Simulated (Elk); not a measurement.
**KI: bands dos with PBE**

**Experimental background.**

A printed reference work, monograph reports, for a bulk crystal of KI: band gap 6.32 eV.

KI:

```
I K
1.0
     0.00000    3.53277    3.53277
     3.53277    0.00000    3.53277
     3.53277    3.53277    0.00000
I K
1 1
Direct
  0.50000 0.50000 0.50000
  0.00000 0.00000 0.00000
```

```yaml
Program: Elk 11.2.3 (patched build)
Task: bands dos
Functional: PBE
Potentials_or_basis: APW+lo converged
rgkmax: 10
k_mesh: 5 × 5 × 5
Occupations: fermi-dirac, width 0.05 eV
Spin: no spin polarisation
Band_path: G-X-W-K-G-L-U-W-L-K
Local_orbitals_added_to_the_species_files: "[\"K d\"]"
tasks: "[0, 21, 10, 33, 43, 53]"
Muffin-tin_radii: I 2.6, K 2.4 bohr
gmaxvr: 20
lmaxapw: 10
lmaxo: 8
nrmtscf: 1.5
nxlo: 2
lorbcnd: yes
nempty: 8
epspot: 1e-06
epsengy: 1e-05
maxscl: 120
solscf: 1
wplot: 200,100,1,m0.6,0.5
tshift: no
```

| Item | Value |
| --- | --- |
| Band gap on the k mesh | 3.97 eV, direct |
| Band gap along the path | 3.97 eV, direct |

Levels at the corners of the path, in eV from the valence-band top:
```tsv
point	band 10	band 11	band 12	band 13	band 14	band 15	band 16	band 17
Γ	-10.50	0.00	0.00	0.00	3.97	6.51	6.51	6.51
X	-10.36	-1.00	-0.37	-0.37	4.94	5.77	8.11	8.71
W	-10.30	-0.73	-0.73	-0.60	6.47	6.47	6.65	8.19
K	-10.31	-0.85	-0.75	-0.38	5.62	6.64	7.62	8.28
Γ	-10.50	0.00	0.00	0.00	3.97	6.51	6.51	6.51
L	-10.23	-1.32	-0.34	-0.34	5.53	7.71	8.16	8.16
U	-10.31	-0.85	-0.75	-0.38	5.62	6.64	7.62	8.28
W	-10.30	-0.73	-0.73	-0.60	6.47	6.47	6.65	8.19
L	-10.23	-1.32	-0.34	-0.34	5.53	7.71	8.16	8.16
K	-10.31	-0.85	-0.75	-0.38	5.62	6.64	7.62	8.28
```

States per cell in windows of 1 eV (zero at the valence-band top; states under -8 eV left out):
| from (eV) | total | I1_p | K2_d | I1_d | K2_s | K2_p | I1_s |
| --- | --- | --- | --- | --- | --- | --- | --- |
| -8.0 | 0.00 | 0.00 | 0.00 | 0.00 | 0.00 | 0.00 | 0.00 |
| -7.0 | 0.00 | 0.00 | 0.00 | 0.00 | 0.00 | 0.00 | 0.00 |
| -6.0 | 0.00 | 0.00 | 0.00 | 0.00 | 0.00 | 0.00 | 0.00 |
| -5.0 | 0.00 | 0.00 | 0.00 | 0.00 | 0.00 | 0.00 | 0.00 |
| -4.0 | 0.00 | 0.00 | 0.00 | 0.00 | 0.00 | 0.00 | 0.00 |
| -3.0 | 0.00 | 0.00 | 0.00 | 0.00 | 0.00 | 0.00 | 0.00 |
| -2.0 | 0.80 | 0.40 | 0.00 | 0.00 | 0.01 | 0.01 | 0.00 |
| -1.0 | 5.19 | 2.96 | 0.03 | 0.00 | 0.01 | 0.04 | 0.00 |
| 0.0 | 0.01 | 0.01 | 0.00 | 0.00 | 0.00 | 0.00 | 0.00 |
| 1.0 | 0.00 | 0.00 | 0.00 | 0.00 | 0.00 | 0.00 | 0.00 |
| 2.0 | 0.00 | 0.00 | 0.00 | 0.00 | 0.00 | 0.00 | 0.00 |
| 3.0 | 0.00 | 0.00 | 0.00 | 0.00 | 0.00 | 0.00 | 0.00 |
| 4.0 | 0.09 | 0.00 | 0.00 | 0.00 | 0.00 | 0.00 | 0.01 |
| 5.0 | 1.87 | 0.07 | 0.12 | 0.08 | 0.02 | 0.03 | 0.06 |
| 6.0 | 2.16 | 0.13 | 0.19 | 0.11 | 0.07 | 0.02 | 0.03 |
| 7.0 | 2.93 | 0.14 | 0.43 | 0.21 | 0.05 | 0.05 | 0.01 |

It took 2.1 min on 2 threads of Arm Neoverse V1 (shared host), peak memory 0.29 GiB.

Against the measured gap of KI, 6.32 eV (a printed reference work, monograph), the calculated 3.97 eV is off by -2.35 eV. Spin-orbit coupling on I is left out. The value is that of PBE, without temperature or zero-point motion. Semilocal functionals fall short of measured gaps as a rule.

Caveat: spin-orbit coupling is left out, which moves the levels of the heavy elements; some core charge leaks from the spheres.
